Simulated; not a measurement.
# ⁹⁹Ru nuclear quadrupole resonance in RuS2

Cell: a Materials Project structure (computed, not necessarily an observed phase).

```cif
data_RuS2
_symmetry_space_group_name_H-M 'Pa-3'
_symmetry_Int_Tables_number 205
_cell_length_a 5.6306
_cell_length_b 5.6306
_cell_length_c 5.6306
_cell_angle_alpha 90.000
_cell_angle_beta 90.000
_cell_angle_gamma 90.000
loop_
_atom_site_label
_atom_site_type_symbol
_atom_site_symmetry_multiplicity
_atom_site_Wyckoff_symbol
_atom_site_fract_x
_atom_site_fract_y
_atom_site_fract_z
Ru Ru 4 a 0.0000 0.5000 0.5000
S S 8 c 0.3882 0.1118 0.8882
```

One atom of each set is listed.

Level of theory: DFT, PBE, plane waves and PAW, scalar-relativistic, collinear spin, 550 eV cutoff, Γ-centred 5×5×5 k-points, Fermi–Dirac smearing 0.02 eV. Start moments as typed (μB): 2 on each Ru, none on the rest.

⁹⁹Ru: I = 5/2, Q = 79.00 mb (year-2017 value). Static lattice, zero field.

Question: At which frequencies do the ⁹⁹Ru NQR lines lie?

Answer: For I = 5/2 and η = 0 the lines are 3|C_Q|/20 and twice that; η pulls their ratio below 2.

```tsv
site	atoms	V_zz (10²¹ V/m²)	C_Q (MHz)	η	line frequencies (MHz)
Ru	4	-4.70	-8.98	0.00	1.35, 2.69
```

Question: And for ¹⁰¹Ru (I = 5/2, Q = 457.0 mb) on Ru?

Answer: C_Q scales with Q to -52.0 MHz, with lines at 7.79, 15.6 MHz.

An axis of threefold or higher order runs through Ru, so V_zz lies along it and η is zero.

Without spin–orbit coupling (the program notes it for Ru) the gradients can shift by some per cent, and by up to a factor of two, as the program warns. With these PAW files V_zz is typically within 2 to 3 % of all-electron values, but misses above 10 % occur on Ru. The start moments die out, and the run ends without spin.

Run time: the run behind this (12 atoms in its input) took 20 s of wall time on one thread of Intel Xeon 6975P-C (Granite Rapids). The command was `dft run input.yaml --threads 1 --pin off --max-ram 3072MiB --backend cpu --events-out ev --progress --plain --runs-dir out`. The host was shared with other jobs. The program was a development build.
